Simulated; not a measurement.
# Compressing NbRu: a fit and a missing row

NbRu, P4/mmm, a = 3.059 Å, c = 3.417 Å. The structure is a COD entry; whether it is the stable form wasn't checked. The program: PBE, PAW, 420 eV, Γ-centred 14×14×12 mesh on 2 atoms, Gaussian smearing 0.10 eV; no spin polarisation. Shape and atoms are relaxed at each volume; pressure is positive in compression.

```tsv
V (Å³/atom)	P (GPa)
14.069	?
14.548	27.04
15.028	16.58
15.507	7.62
15.987	-0.02
16.467	-6.53
16.946	-12.07
17.586	-18.19
```

**Question.** Take V0 = 15.987 Å³/atom, count pressures from its P0 = -0.02 GPa, fit the third-order Birch–Murnaghan form to the other rows, and predict the missing pressure.

**Answer.** With the Eulerian strain f = ½[(V0/V)^(2/3) − 1] and y = (P − P0)/[3f(1 + 2f)^(5/2)], the form is the line y = B0 + 1.5 B0 (B0′ − 4) f. Rows (f, y): 0.03245, 237.5; 0.02105, 237.1; 0.01027, 235.7; -0.00976, 233.6; -0.01905, 232.4; -0.03079, 230.6. Means f = 0.0006950, y = 234.48; Σ(Δf)² = 0.003005, ΣΔfΔy = 0.3333; the slope is their ratio. y = 234.4 + 110.9 f GPa, so B0 = 234.4 GPa and B0′ = 4 + 2 × (110.9)/(3 × 234.4) = 4.32. At V = 14.069, f = 0.04447, y = 239.33 and P = 39.49 GPa. The run gave 39.26 GPa, so the fit is 0.23 GPa too high, a small miss on the scale of the series.

Wall times with 2 atoms in the input, where recorded: PBE cell relaxation, 5.2 s on one thread of AMD EPYC 9R45 (Zen 5); PBE fixed-volume relaxation (7 runs), 13 to 17 s each on one thread (processor not recorded). Each time covers all that its run computed. Some hosts were shared with other jobs. The program was a development build.
